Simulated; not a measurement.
# Ba₂H₆Pt: field gradients at two levels of theory

Cell: a Materials Project structure (computed, not necessarily an observed phase), taken as it stands.

```cif
data_Ba2H6Pt
_symmetry_space_group_name_H-M 'Cmce'
_symmetry_Int_Tables_number 64
_cell_length_a 14.5929
_cell_length_b 6.0235
_cell_length_c 6.0225
_cell_angle_alpha 90.000
_cell_angle_beta 90.000
_cell_angle_gamma 90.000
loop_
_atom_site_label
_atom_site_type_symbol
_atom_site_symmetry_multiplicity
_atom_site_Wyckoff_symbol
_atom_site_fract_x
_atom_site_fract_y
_atom_site_fract_z
Ba Ba 8 d 0.6415 0.0000 0.0000
H5 H 8 e 0.7500 0.7505 0.2500
H9 H 8 d 0.8865 0.0000 0.0000
H13 H 8 f 0.0000 0.8035 0.1944
Pt Pt 4 a 0.0000 0.0000 0.0000
```

One atom of each set is listed; the run and its k-mesh use a cell of 18 atoms with edges of 7.89, 7.89, 6.02 Å.

First run. Computed with an electronic-structure code: DFT, PBE, plane waves and PAW, scalar-relativistic, 420 eV cutoff, Γ-centred 6×6×5 k-points, Fermi–Dirac smearing 0.05 eV.

| site | V_zz (10²¹ V/m²) | η |
| --- | --- | --- |
| Ba | 1.29 | 0.10 |
| H5 | 0.032 | 0.00 |
| H9 | 1.15 | 0.03 |
| H13 | 1.00 | 0.05 |
| Pt | 55.9 | 0.10 |

Second run. The same atoms and settings, except that the functional is LDA.

(1) Given the first result, estimate the second.

Answers

(1) 

```json
{"site": "Ba", "V_zz": "1.25", "η": "0.11", "change of V_zz": "-0.04"}
{"site": "H5", "V_zz": "0.032", "η": "0.00", "change of V_zz": "0.00"}
{"site": "H9", "V_zz": "1.13", "η": "0.03", "change of V_zz": "-0.02"}
{"site": "H13", "V_zz": "0.98", "η": "0.05", "change of V_zz": "-0.02"}
{"site": "Pt", "V_zz": "55.6", "η": "0.10", "change of V_zz": "-0.31"}
```

The largest change of V_zz is on Pt, from 55.9 to 55.6. In per cent, |V_zz| changes by -3 on Ba, -3 to -2 on H, -1 on Pt (all sites that start above 0.5).

Spin–orbit coupling is left out, which by the program's warning shifts gradients at and beside heavy atoms such as Pt by some per cent, and by up to a factor of two.

Timing: of two timed runs behind this (inputs of 18 atoms), the shorter took 57 s of wall time and the longer 62 s, on one thread of Arm Neoverse V1. Launch command: `dft run input.yaml --threads 1 --pin off --max-ram 2560MiB --backend cpu --events-out ev --progress --plain --runs-dir out`. The hosts were shared, and the program was a development build.
